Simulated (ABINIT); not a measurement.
# Nb (Im-3m) in ABINIT: a series of runs

Aim: see how the results for Nb move with the level of theory and the settings. Levels: BP86, BLYP+D2, revPBE, PW91. Tasks: equation of state, band structure.

All numbers are computed with ABINIT 10.8.3 (patched build); they aren't measurements. Logs are shortened: lines on timing, memory, paths and dates and some standing lists are left out, and cuts for length are marked. The log counts tension as positive stress, the text compression.

**The experiment to reproduce.**

From “Pressure effects on the electronic structure and superconductivity of (TaNb)0.67(HfZrTi)0.33 high entropy alloy”, 2019, arxiv:1910.08312, for a bulk crystal of Nb: bulk modulus 169 GPa.

The runs below are set against these values where they give the same quantity.

## (1) The structure

The structure is cubic, space group Im-3m (No. 229). The conventional cell has a = 3.328 Å, b = 3.328 Å, c = 3.328 Å, α = 90.00°, β = 90.00°, γ = 90.00°. Around Nb (site symmetry m-3m) lie 8 Nb at 2.88 Å.

## (2) Equation of state, BP86

The input, run.abi:

```
# Datasets: one volume each
ndtset 7
getwfk -1
scalecart1 3*0.9795861087
scalecart2 3*0.9864848297
scalecart3 3*0.9932883884
scalecart4 3*1.0000000000
scalecart5 3*1.0066227096
scalecart6 3*1.0131594038
scalecart7 3*1.0196128224

# Pseudopotentials
pp_dirpath "./"
pseudos "Nb.GGA_PBE-JTH.xml"

# Structure
acell 2.8820459413 2.8820459413 2.8820459413 Angstrom
rprim
    -0.5773502692     0.5773502692     0.5773502692
     0.5773502692    -0.5773502692     0.5773502692
     0.5773502692     0.5773502692    -0.5773502692
ntypat 1
znucl 41
natom 1
typat 1
xred
     0.0000000000     0.0000000000     0.0000000000

# Plane-wave basis
ecut 15.0
pawecutdg 30.0

# k points
kptopt 1
ngkpt 11 11 11
nshiftk 1
shiftk 0.0 0.0 0.0

# Exchange and correlation
ixc -106132

# Bands and occupations
nband 11
occopt 3
tsmear 0.05 eV

# SCF cycle
nstep 100
tolvrs 1.0e-9

# Output
iomode 3
prtwf 1
prtden 0
prteig 0
prtebands 0
enunit 2
```

Potentials or basis: JTH PAW PBE v2.0.

Launch:

```sh
abinit run.abi > log 2>&1
```

run.abo:

```text
.Version 10.8.3 of ABINIT
 DATASET    1 : space group Im -3 m (#229); Bravais cI (body-center cubic)
================================================================================
 Values of the parameters that define the memory need for DATASET  1.
     intxc =       0    ionmov =       0      iscf =      17    lmnmax =      18
     lnmax =       6     mgfft =      20  mpssoang =       3    mqgrid =    3001
     natom =       1  nloc_mem =       2    nspden =       1   nspinor =       1
    nsppol =       1      nsym =      48    n1xccc =       1    ntypat =       1
    occopt =       3   xclevel =       2
       mpw =         335          nfft =        8000          nkpt =          56
 PAW method is used; the additional fine FFT grid is defined by:
   mgfftf=        30    nfftf =     27000
================================================================================
================================================================================
[... 71 lines left out ...]
 DATASET    7 : space group Im -3 m (#229); Bravais cI (body-center cubic)
================================================================================
 Values of the parameters that define the memory need for DATASET  7.
     intxc =       0    ionmov =       0      iscf =      17    lmnmax =      18
     lnmax =       6     mgfft =      20  mpssoang =       3    mqgrid =    3001
     natom =       1  nloc_mem =       2    nspden =       1   nspinor =       1
    nsppol =       1      nsym =      48    n1xccc =       1    ntypat =       1
    occopt =       3   xclevel =       2
       mpw =         374          nfft =        8000          nkpt =          56
 PAW method is used; the additional fine FFT grid is defined by:
   mgfftf=        30    nfftf =     27000
================================================================================
================================================================================

--------------------------------------------------------------------------------
------------- Echo of variables that govern the present computation ------------
--------------------------------------------------------------------------------
 -outvars: echo values of preprocessed input variables --------
            acell      5.4462775113E+00  5.4462775113E+00  5.4462775113E+00 Bohr
              amu      9.29063800E+01
             ecut      1.50000000E+01 Hartree
           enunit           2
           getwfk          -1
                       outvar_i_n : Printing only first  50 k-points.
              ixc     -106132
           jdtset        1    2    3    4    5    6    7
                       outvar_i_n : Printing only first  50 k-points.
         kptrlatt       11    0    0      0   11    0      0    0   11
          kptrlen1     5.86860757E+01
          kptrlen2     5.90993716E+01
          kptrlen3     5.95069663E+01
          kptrlen4     5.99090526E+01
          kptrlen5     6.03058129E+01
          kptrlen6     6.06974200E+01
          kptrlen7     6.10840382E+01
            natom           1
            nband          11
           ndtset           7
            ngfft          20      20      20
          ngfftdg          30      30      30
             nkpt          56
            nstep         100
             nsym          48
           ntypat           1
                       prtocc : prtvol=0, do not print more k-points.
           occopt           3
        pawecutdg      3.00000000E+01 Hartree
         pawxcdev           0
           prtden           0
        prtebands           0
           prteig           0
            rprim1    -5.6556430356E-01  5.6556430356E-01  5.6556430356E-01
                       5.6556430356E-01 -5.6556430356E-01  5.6556430356E-01
                       5.6556430356E-01  5.6556430356E-01 -5.6556430356E-01
            rprim2    -5.6954728199E-01  5.6954728199E-01  5.6954728199E-01
                       5.6954728199E-01 -5.6954728199E-01  5.6954728199E-01
                       5.6954728199E-01  5.6954728199E-01 -5.6954728199E-01
            rprim3    -5.7347531844E-01  5.7347531844E-01  5.7347531844E-01
                       5.7347531844E-01 -5.7347531844E-01  5.7347531844E-01
                       5.7347531844E-01  5.7347531844E-01 -5.7347531844E-01
            rprim4    -5.7735026920E-01  5.7735026920E-01  5.7735026920E-01
                       5.7735026920E-01 -5.7735026920E-01  5.7735026920E-01
                       5.7735026920E-01  5.7735026920E-01 -5.7735026920E-01
            rprim5    -5.8117389237E-01  5.8117389237E-01  5.8117389237E-01
                       5.8117389237E-01 -5.8117389237E-01  5.8117389237E-01
                       5.8117389237E-01  5.8117389237E-01 -5.8117389237E-01
            rprim6    -5.8494785453E-01  5.8494785453E-01  5.8494785453E-01
                       5.8494785453E-01 -5.8494785453E-01  5.8494785453E-01
                       5.8494785453E-01  5.8494785453E-01 -5.8494785453E-01
            rprim7    -5.8867373749E-01  5.8867373749E-01  5.8867373749E-01
                       5.8867373749E-01 -5.8867373749E-01  5.8867373749E-01
                       5.8867373749E-01  5.8867373749E-01 -5.8867373749E-01
          spgroup         229
           tolvrs      1.00000000E-09
           tsmear      1.83746611E-03 Hartree
            typat      1
           useylm           1
                       outvars : Printing only first  50 k-points.
            znucl       41.00000

================================================================================

 chkinp: Checking input parameters for consistency, jdtset=   1.

 chkinp: Checking input parameters for consistency, jdtset=   2.

 chkinp: Checking input parameters for consistency, jdtset=   3.

 chkinp: Checking input parameters for consistency, jdtset=   4.
[... 35 lines left out ...]
 getcut : COMMENT -
  Note that boxcut > 2.2 ; recall that boxcut=Gcut(box)/Gcut(sphere) = 2
  is sufficient for exact treatment of convolution.
  Such a large boxcut is a waste : you could raise ecut
  e.g. ecut=   39.009241 Hartrees makes boxcut=2

--- Pseudopotential description ------------------------------------------------
- pspini: atom type   1  psp file is ./Nb.GGA_PBE-JTH.xml
 Pseudopotential format is: paw10
 basis_size (lnmax)=  6 (lmn_size= 18), orbitals=   0   0   1   1   2   2
 Spheres core radius: rc_sph= 2.22094190
 Shapefunction is BESSEL type: shapef(r,l)=aa(1,l)*jl(q(1,l)*r)+aa(2,l)*jl(q(2,l)*r)
 Radius for shape functions =  1.90969629
 Compensation charge density is not taken into account in XC energy/potential

   2.03574856E+02                                ecore*ucvol(ha*bohr**3)
--------------------------------------------------------------------------------

[... 7 lines left out ...]

     iter   Etot(hartree)      deltaE(h)  residm     nres2
 ETOT  1  -57.471475026175    -5.747E+01 8.032E-01 4.039E+00
 ETOT  2  -57.554010343999    -8.254E-02 3.225E-02 5.122E-01
 ETOT  3  -57.553833209634     1.771E-04 5.243E-03 1.153E-01
 ETOT  4  -57.553907003618    -7.379E-05 2.580E-03 6.548E-04
 ETOT  5  -57.553908026589    -1.023E-06 2.931E-03 8.147E-05
 ETOT  6  -57.553908224334    -1.977E-07 5.033E-04 1.676E-06
 ETOT  7  -57.553908233842    -9.507E-09 3.396E-04 8.983E-09
 ETOT  8  -57.553908233876    -3.410E-11 1.801E-04 7.683E-09
 ETOT  9  -57.553908233905    -2.893E-11 1.026E-04 2.437E-11
[... 1212 lines left out ...]
 Cartesian components of stress tensor (hartree/bohr^3)
  sigma(1 1)=  3.98555386E-04  sigma(3 2)=  0.00000000E+00
  sigma(2 2)=  3.98555386E-04  sigma(3 1)=  0.00000000E+00
  sigma(3 3)=  3.98555386E-04  sigma(2 1)=  0.00000000E+00

-Cartesian components of stress tensor (GPa)         [Pressure= -1.1726E+01 GPa]
- sigma(1 1)=  1.17259043E+01  sigma(3 2)=  0.00000000E+00
- sigma(2 2)=  1.17259043E+01  sigma(3 1)=  0.00000000E+00
- sigma(3 3)=  1.17259043E+01  sigma(2 1)=  0.00000000E+00

== END DATASET(S) ==============================================================
================================================================================

 -outvars: echo values of variables after computation  --------
            acell      5.4462775113E+00  5.4462775113E+00  5.4462775113E+00 Bohr
           etotal1    -5.7553908234E+01
           etotal2    -5.7554530842E+01
           etotal3    -5.7554810893E+01
           etotal4    -5.7554795571E+01
           etotal5    -5.7554499077E+01
           etotal6    -5.7553946742E+01
           etotal7    -5.7553167285E+01
            fcart1    -0.0000000000E+00 -0.0000000000E+00 -0.0000000000E+00
            fcart2    -0.0000000000E+00 -0.0000000000E+00 -0.0000000000E+00
            fcart3    -0.0000000000E+00 -0.0000000000E+00 -0.0000000000E+00
            fcart4    -0.0000000000E+00 -0.0000000000E+00 -0.0000000000E+00
            fcart5    -0.0000000000E+00 -0.0000000000E+00 -0.0000000000E+00
            fcart6    -0.0000000000E+00 -0.0000000000E+00 -0.0000000000E+00
            fcart7    -0.0000000000E+00 -0.0000000000E+00 -0.0000000000E+00
            rprim1    -5.6556430356E-01  5.6556430356E-01  5.6556430356E-01
                       5.6556430356E-01 -5.6556430356E-01  5.6556430356E-01
                       5.6556430356E-01  5.6556430356E-01 -5.6556430356E-01
            rprim2    -5.6954728199E-01  5.6954728199E-01  5.6954728199E-01
                       5.6954728199E-01 -5.6954728199E-01  5.6954728199E-01
                       5.6954728199E-01  5.6954728199E-01 -5.6954728199E-01
            rprim3    -5.7347531844E-01  5.7347531844E-01  5.7347531844E-01
                       5.7347531844E-01 -5.7347531844E-01  5.7347531844E-01
[... 9 lines left out ...]
                       5.8494785453E-01  5.8494785453E-01 -5.8494785453E-01
            rprim7    -5.8867373749E-01  5.8867373749E-01  5.8867373749E-01
                       5.8867373749E-01 -5.8867373749E-01  5.8867373749E-01
                       5.8867373749E-01  5.8867373749E-01 -5.8867373749E-01
           strten1    -2.6817881455E-04 -2.6817881455E-04 -2.6817881455E-04
                       0.0000000000E+00  0.0000000000E+00  0.0000000000E+00
           strten2    -1.3262412807E-04 -1.3262412807E-04 -1.3262412807E-04
                       0.0000000000E+00  0.0000000000E+00  0.0000000000E+00
           strten3    -7.0064429156E-06 -7.0064429156E-06 -7.0064429156E-06
                       0.0000000000E+00  0.0000000000E+00  0.0000000000E+00
           strten4     1.0801243174E-04  1.0801243174E-04  1.0801243174E-04
                       0.0000000000E+00  0.0000000000E+00  0.0000000000E+00
           strten5     2.1378130639E-04  2.1378130639E-04  2.1378130639E-04
                       0.0000000000E+00  0.0000000000E+00  0.0000000000E+00
           strten6     3.1053006832E-04  3.1053006832E-04  3.1053006832E-04
                       0.0000000000E+00  0.0000000000E+00  0.0000000000E+00
           strten7     3.9855538604E-04  3.9855538604E-04  3.9855538604E-04
                       0.0000000000E+00  0.0000000000E+00  0.0000000000E+00
 Calculation completed.
```

It took 40 s on 1 thread of Arm Neoverse V1, shared host; peak memory 0.12 GiB.

Results:

```
Equilibrium volume                      : 18.22 Å³/atom
Bulk modulus                            : 171 GPa
Pressure derivative of the bulk modulus : 3.6
```

Energy against volume, from the lowest point:
```csv
volume (Å³/atom),energy (meV/atom)
17.322,24.56
17.691,7.62
18.060,0.00
18.428,0.42
18.797,8.48
19.165,23.51
19.534,44.72
```

Caveat: the cutoff is too short for stress, so the log's stress isn't used; pressures at fixed basis lie under the slope of the energies; the PAW data sets were made with another functional, which shifts forces and pressure a little.

## (3) Equation of state, BLYP+D2

Changes to run.abi since step 2:

```diff
@@ -16,7 +16,7 @@
 # Structure
-acell 2.8820459413 2.8820459413 2.8820459413 Angstrom
+acell 3*1.0
 rprim
-    -0.5773502692     0.5773502692     0.5773502692
-     0.5773502692    -0.5773502692     0.5773502692
-     0.5773502692     0.5773502692    -0.5773502692
+    -3.1444097851     3.1444097851     3.1444097851
+     3.1444097851    -3.1444097851     3.1444097851
+     3.1444097851     3.1444097851    -3.1444097851
 ntypat 1
@@ -39,3 +39,4 @@
 # Exchange and correlation
-ixc -106132
+ixc -106131
+vdw_xc 5
 
@@ -56,2 +57,2 @@
 prtebands 0
-enunit 2
+enunit 1
```

Potentials or basis: JTH PAW PBE v2.0.

Launch:

```sh
abinit run.abi > log 2>&1
```

It took 37 s on 1 thread of Arm Neoverse V1, shared host; peak memory 0.12 GiB.

Results (log left out):

```yaml
Equilibrium_volume: 18.90 Å³/atom
Bulk_modulus: 159 GPa
Pressure_derivative_of_the_bulk_modulus: 3.0
```

Energy against volume, from the lowest point:
```csv
volume (Å³/atom),energy (meV/atom)
17.322,72.97
17.691,41.49
18.060,19.52
18.428,5.75
18.797,0.00
19.165,1.59
19.534,9.83
```

Caveat: the cutoff is too short for stress, so the log's stress isn't used; pressures at fixed basis lie under the slope of the energies; the PAW data sets were made with another functional, which shifts forces and pressure a little.

## (4) Band structure, revPBE

The input, run.abi:

```
# Datasets: ground state, then fixed potential
ndtset 2

# Pseudopotentials
pp_dirpath "./"
pseudos "Nb.GGA_PBE-JTH.xml"

# Structure
acell 5.4462775076 5.4462775076 5.4462775076
rprim
    -0.5773502692     0.5773502692     0.5773502692
     0.5773502692    -0.5773502692     0.5773502692
     0.5773502692     0.5773502692    -0.5773502692
ntypat 1
znucl 41
natom 1
typat 1
xred
     0.0000000000     0.0000000000     0.0000000000

# Plane-wave basis
ecut 408.170794 eV
pawecutdg 30.0

# Exchange and correlation
ixc 14

# Bands and occupations
occopt 3
tsmear 0.05 eV

# SCF cycle
nstep 100

# Output
iomode 3
prtwf 0
prteig 0
prtebands 0
enunit 1
prtden1 1

# Dataset 1
kptopt1 1
ngkpt1 11 11 11
nshiftk1 1
shiftk1 0.0 0.0 0.0
nband1 11
tolvrs1 1.0e-9

# Dataset 2: bands along G-H-N-G-P-H
iscf2 -2
getden2 1
nband2 15
nbdbuf2 2
tolwfr2 1.0e-12
kptopt2 -5
ndivsm2 5
prteig2 1
kptbounds2
     0.0000000000     0.0000000000     0.0000000000
     0.5000000000    -0.5000000000     0.5000000000
     0.0000000000     0.0000000000     0.5000000000
     0.0000000000     0.0000000000     0.0000000000
     0.2500000000     0.2500000000     0.2500000000
     0.5000000000    -0.5000000000     0.5000000000
```

Potentials or basis: JTH PAW PBE v2.0.

Launch:

```sh
abinit run.abi > log 2>&1
```

run.abo:

```text
.Version 10.8.3 of ABINIT
 DATASET    1 : space group Im -3 m (#229); Bravais cI (body-center cubic)
================================================================================
 Values of the parameters that define the memory need for DATASET  1.
     intxc =       0    ionmov =       0      iscf =      17    lmnmax =      18
     lnmax =       6     mgfft =      20  mpssoang =       3    mqgrid =    3001
     natom =       1  nloc_mem =       2    nspden =       1   nspinor =       1
    nsppol =       1      nsym =      48    n1xccc =       1    ntypat =       1
    occopt =       3   xclevel =       2
       mpw =         370          nfft =        8000          nkpt =          56
 PAW method is used; the additional fine FFT grid is defined by:
   mgfftf=        30    nfftf =     27000
================================================================================
================================================================================

 DATASET    2 : space group Im -3 m (#229); Bravais cI (body-center cubic)
================================================================================
 Values of the parameters that define the memory need for DATASET  2.
     intxc =       0    ionmov =       0      iscf =      -2    lmnmax =      18
[... 534 lines left out ...]
 kpt#   4, nband= 15, wtk=  1.00000, kpt=  0.2143 -0.2143  0.2143 (reduced coord)
 -40.61485  -16.70411  -16.46098  -16.46098   10.60428   13.34726   14.27224   14.27224
  15.57863   18.05405   28.44230   30.77336   31.96740   31.96740   36.88800
 kpt#   5, nband= 15, wtk=  1.00000, kpt=  0.2857 -0.2857  0.2857 (reduced coord)
 -40.52957  -16.89195  -16.65367  -16.65367   11.42608   11.97124   15.01225   15.01225
  16.65179   18.51352   28.35120   30.22081   30.22081   31.93531   38.84159
 kpt#   6, nband= 15, wtk=  1.00000, kpt=  0.3571 -0.3571  0.3571 (reduced coord)
 -40.45784  -16.98084  -16.82930  -16.82930   10.91957   11.11947   16.25109   16.25109
[... 59 lines left out ...]
 -40.52486  -17.00722  -17.00722  -16.29282   11.53311   12.78351   12.78351   17.28750
  17.28750   23.57073   24.40099   24.40099   30.29514   33.58639   33.58639
 kpt#  27, nband= 15, wtk=  1.00000, kpt=  0.3750 -0.1250  0.3750 (reduced coord)
 -40.49409  -17.04129  -17.04129  -16.37252   12.09181   12.09181   12.41410   17.33559
  17.33559   23.88390   24.54017   24.54017   32.42625   32.42625   33.43766
 kpt#  28, nband= 15, wtk=  1.00000, kpt=  0.4167 -0.2500  0.4167 (reduced coord)
 -40.45016  -17.03224  -17.03224  -16.62853   11.10922   11.10922   14.41784   17.85437
  17.85437   24.02070   24.09652   24.09652   32.50578   32.50578   34.83162
 kpt#  29, nband= 15, wtk=  1.00000, kpt=  0.4583 -0.3750  0.4583 (reduced coord)
 -40.41130  -17.00935  -17.00935  -16.88957   10.33220   10.33220   17.15076   18.61966
  18.61966   23.10135   23.10135   23.51179   33.00137   33.32954   33.32954
 kpt#  30, nband= 15, wtk=  1.00000, kpt=  0.5000 -0.5000  0.5000 (reduced coord)
 -40.39577  -16.99784  -16.99784  -16.99784   10.04521   10.04521   19.07350   19.07350
  19.07350   22.51330   22.51330   22.51330   31.84946   33.77930   33.77930

== END DATASET(S) ==============================================================
================================================================================

 -outvars: echo values of variables after computation  --------
            acell      5.4462775076E+00  5.4462775076E+00  5.4462775076E+00 Bohr
           etotal1    -5.7457371026E+01
            fcart1    -0.0000000000E+00 -0.0000000000E+00 -0.0000000000E+00
            rprim     -5.7735026920E-01  5.7735026920E-01  5.7735026920E-01
                       5.7735026920E-01 -5.7735026920E-01  5.7735026920E-01
                       5.7735026920E-01  5.7735026920E-01 -5.7735026920E-01
           strten1     4.2771723875E-05  4.2771723875E-05  4.2771723875E-05
                       0.0000000000E+00  0.0000000000E+00  0.0000000000E+00
 Calculation completed.
```

Wall time 8.3 s (1 thread of Arm Neoverse V1, shared host); peak memory 0.1 GiB.

What came out:

```
Free energy                                           : -1563.4947 eV
Band gap on the k mesh                                : none (metal or under the smearing width)
Valence electrons inside the program's atomic spheres : Nb 10.13 (radii [1.1753] Å)
```

Levels at the corners of the path, in eV from the Fermi level:
```tsv
point	band 3	band 4	band 5	band 6	band 7	band 8	band 9	band 10
Γ	-29.73	-29.73	-5.83	0.41	0.41	0.41	3.24	3.24
H	-30.60	-30.60	-3.56	-3.56	5.47	5.47	5.47	8.91
N	-30.13	-29.75	-3.59	-1.56	2.21	3.26	3.92	6.21
Γ	-29.73	-29.73	-5.83	0.41	0.41	0.41	3.24	3.24
P	-30.37	-30.37	-1.05	-1.05	-1.05	4.05	4.05	9.28
H	-30.60	-30.60	-3.56	-3.56	5.47	5.47	5.47	8.91
```

Caveat: the cutoff is too short for stress, so the log's stress isn't used; the PAW data sets were made with another functional, which shifts forces and pressure a little.

(Continued in part 2 of 2.)
